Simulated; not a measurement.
**BaVO3: single point with PBE**

The system is BaVO3.

```
Ba V O
1.0
     3.98249    0.00000    0.00000
     0.00000    3.98249    0.00000
     0.00000    0.00000    3.98249
Ba V O
1 1 3
Direct
  0.00000 0.00000 0.00000
  0.50000 0.50000 0.50000
  0.50000 0.50000 0.00000
  0.00000 0.50000 0.50000
  0.50000 0.00000 0.50000
```

The cell comes from a database or a generator and needn't be the stable form of this composition.

| Quantity | Value |
| --- | --- |
| Program | unnamed code |
| Task | single point |
| Functional | PBE |
| Potentials or basis | built-in PAW |
| Cutoff | 420 eV (not typed: the program's choice for these potentials) |
| k mesh | 7 × 7 × 7 |
| Occupations | fermi-dirac, width 0.05 eV |
| Spin | collinear spin, ferromagnetic start |
| Starting moments | [0.0, 2.0, 0.0, 0.0, 0.0] μB |

```json
{
  "Pressure": "-4.3 GPa",
  "Band gap on the k mesh": "none (metal or under the smearing width)",
  "Net moment": "0.00 μB per cell",
  "Absolute moment": "0.00 μB per cell"
}
```

Levels at points of the mesh, in eV from the Fermi level:
Spin up:
| k point | band 18 | band 19 | band 20 | band 21 | band 22 | band 23 |
| --- | --- | --- | --- | --- | --- | --- |
| (0.00, 0.00, 0.00) | -1.92 | -1.92 | -1.92 | -0.75 | -0.75 | -0.75 |
Spin down:
| k point | band 18 | band 19 | band 20 | band 21 | band 22 | band 23 |
| --- | --- | --- | --- | --- | --- | --- |
| (0.00, 0.00, 0.00) | -1.92 | -1.92 | -1.92 | -0.75 | -0.75 | -0.75 |

It took 5.3 s on 2 threads of Intel(R) Xeon(R) Processor @ 2.70GHz, on a shared host, peak memory 0.42 GiB.

Caveat: the pressure holds a Pulay correction of +0.6 GPa for the finite cutoff; semilocal functionals often make such compounds metallic where correlation or magnetic order opens a gap, which also shifts bond lengths; the starting moments weren't kept. With open d or f shells a metallic result of PBE can be an artefact of self-interaction; +U or a hybrid may open a gap.
